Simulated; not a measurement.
The system is CoPd3.

```
Pd Co
1.0
     3.85037    0.00000    0.00000
     0.00000    3.85037    0.00000
     0.00000    0.00000    3.85037
Pd Co
3 1
Direct
  0.50000 0.50000 0.00000
  0.50000 0.00000 0.50000
  0.00000 0.50000 0.50000
  0.00000 0.00000 0.00000
```

The cell comes from a database or a generator and needn't be the stable form of this composition.

| Item | Value |
| --- | --- |
| Program | unnamed code |
| Task | single point |
| Functional | PBE |
| Potentials or basis | built-in PAW |
| Cutoff | 420 eV (not typed: the program's choice for these potentials) |
| k mesh | 7 × 7 × 7 |
| Occupations | fermi-dirac, width 0.05 eV |
| Spin | collinear spin, ferromagnetic start |
| Starting moments | [0.0, 0.0, 0.0, 2.0] μB |

On this cell: pressure 1.8 GPa; largest force zero by symmetry; net moment 3.02 μB per cell; site moments Pd +0.35; Co +2.08 μB; band gap on the k mesh none (metal or under the smearing width).

The same run follows on a disturbed copy (atoms moved at random, drawn with an rms of 0.05 Å):

```xyz
4
Lattice="3.8504 0.0000 0.0000 0.0000 3.8504 0.0000 0.0000 0.0000 3.8504" Properties=species:S:1:pos:R:3 pbc="T T T"
Pd    1.9438    1.9234   -0.0263
Pd    1.9287    0.0043    1.9240
Pd   -0.0139    1.9320    1.9038
Co   -0.0121    0.0046    0.0271
```

Question: What does the disturbed cell give?

Answer: The energy (extrapolated to zero smearing) moves by +2.8 meV/atom; pressure 1.9 GPa; largest force 0.333 eV/Å; net moment 3.02 μB per cell; site moments Pd +0.35; Co +2.08 μB; band gap on the k mesh none (metal or under the smearing width).

Forces on the atoms (eV/Å):
```
Pd  -0.254  0.047  0.210
Pd  -0.143 -0.021 -0.088
Pd   0.304 -0.017  0.062
Co   0.093 -0.008 -0.184
```

Run times: of two timed runs behind this (PBE single point; inputs of 4 atoms), the shorter took 8 s of wall time and the longer 81 s, on 2 threads of Intel Xeon Platinum 8375C (Ice Lake). Launch command: `dft run input.yaml --threads 2 --pin off --max-ram 5120MiB --backend cpu --events-out ev --progress --plain --runs-dir out`. The hosts were shared with other jobs. The program was a development build.
